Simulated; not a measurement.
## Two runs on NbH2

The geometry is COD entry 9009022, unchecked; take it as a test cell. The listed cell was then made from it by scaling, straining or moving an atom.

First run: DFT, PBE, PAW with the program's default frozen-core files, scalar-relativistic.

Command: `dft run input.yaml --threads 1 --pin off --max-ram 3072MiB --backend cpu --events-out ev --progress --plain --runs-dir out` The run took 6.6 s on 1 thread of Arm Neoverse V2, on a shared host, peak memory 0.33 GiB.

```yaml
crystal:
  lattice:
    - [0.0, 2.3407860734, 2.3407860734]
    - [2.3407860734, 0.0, 2.3407860734]
    - [2.3407860734, 2.3407860734, 0.0]
  atoms:
    - { symbol: Nb, position: [0.0, 0.0, 0.0] }
    - { symbol: H, position: [0.25, 0.25, 0.25] }
    - { symbol: H, position: [0.75, 0.75, 0.75] }
kpoints:
  mp_grid: { grid: [12, 12, 12] }
scf:
  occupations: { method: fermi_dirac, width: 0.05 }
hamiltonian:
  xc: pbe
  pseudopotentials: { kind: paw }
output:
  forces: true
  stress: true
  efg: { contact_densities: true }
relax:
  f_tol: 0.005
  max_steps: 80
  cell: {}
```

Result: converged; relaxed volume 7.904 Å³/atom; 28 SCF iterations in all.

Spin polarisation is left out, and whether a magnetic state lies lower isn't shown here.

The input is then changed:

```diff
@@ -9,5 +9,5 @@
     - { symbol: H, position: [0.75, 0.75, 0.75] }
 kpoints:
-  mp_grid: { grid: [12, 12, 12] }
+  mp_grid: { grid: [8, 8, 8] }
 scf:
   occupations: { method: fermi_dirac, width: 0.05 }
@@ -23,3 +23,5 @@
   max_steps: 80
   cell: {}
+basis:
+  ecutrho_ratio: 12
```

Question: Predict the outcome of the changed run.

Answer: It converged; energy at zero smearing +4.4 meV/atom from the first run; relaxed volume 7.911 Å³/atom; 25 SCF iterations in all.
